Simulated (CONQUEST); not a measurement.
The system is MoP.

```xyz
4
Lattice="3.1910 0.0000 0.0000 0.0000 3.2230 0.0000 0.0000 0.0000 5.5824" Properties=species:S:1:pos:R:3 pbc="T T T"
Mo    0.0000    0.0000    0.0000
Mo    0.0000    1.6115    2.7912
P     1.5955    0.0000    1.8608
P     1.5955    1.6115    4.6520
```

| Item | Value |
| --- | --- |
| Program | CONQUEST 1.3 |
| Task | single point |
| Functional | PBE |
| Potentials or basis | PseudoDojo NC PBE, DZ, grid cutoff 120 Ha |
| k mesh | 8 × 8 × 5 |
| Occupations | fermi-dirac, width 0.05 eV |
| Spin | no spin polarisation |

On this cell: pressure 16.3 GPa; largest force 0.016 eV/Å; band gap on the k mesh none (metal or under the smearing width).

The same run follows on a disturbed copy (atoms moved at random, drawn with an rms of 0.05 Å):

```
CELL_PARAMETERS angstrom
3.19100 0.00000 0.00000
0.00000 3.22300 0.00000
0.00000 0.00000 5.58240
ATOMIC_POSITIONS crystal
Mo 0.00142 0.00824 0.00214
Mo 0.00142 0.50824 0.50214
P 0.49012 0.01265 0.33871
P 0.49012 0.51265 0.83871
```

**Question.** What does the disturbed cell give?

**Answer.** The energy (extrapolated to zero smearing) moves by +8.2 meV/atom; pressure 16.6 GPa; largest force 0.764 eV/Å; band gap on the k mesh none (metal or under the smearing width).

Forces in eV/Å, atoms in the order of the input:
```
Mo  -0.655  0.247  0.306
Mo  -0.655  0.247  0.306
P    0.652 -0.242 -0.309
P    0.652 -0.242 -0.309
```

Stress tensor (GPa, compression positive):
```
21.40 -0.13 -0.19
-0.13 15.33  0.89
-0.19  0.89 12.94
```

Caveats: the atomic basis is small; the basis of atomic orbitals isn't converged, which shifts pressures, moduli and gaps; the box holds several primitive cells, so bands are folded and the points are those of the box's own zone (some runs); so large a pressure means that the cell lies far from this level's equilibrium, or that cutoff or potentials fall short (some runs).

Timing: of two timed runs behind this (PBE single point), the shorter needed 58 s of wall time and the longer 60 s, on one thread of Intel Xeon Platinum 8488C (Sapphire Rapids). Launch command: `OMP_NUM_THREADS=1 Conquest`. The hosts were shared, so the times are rough.
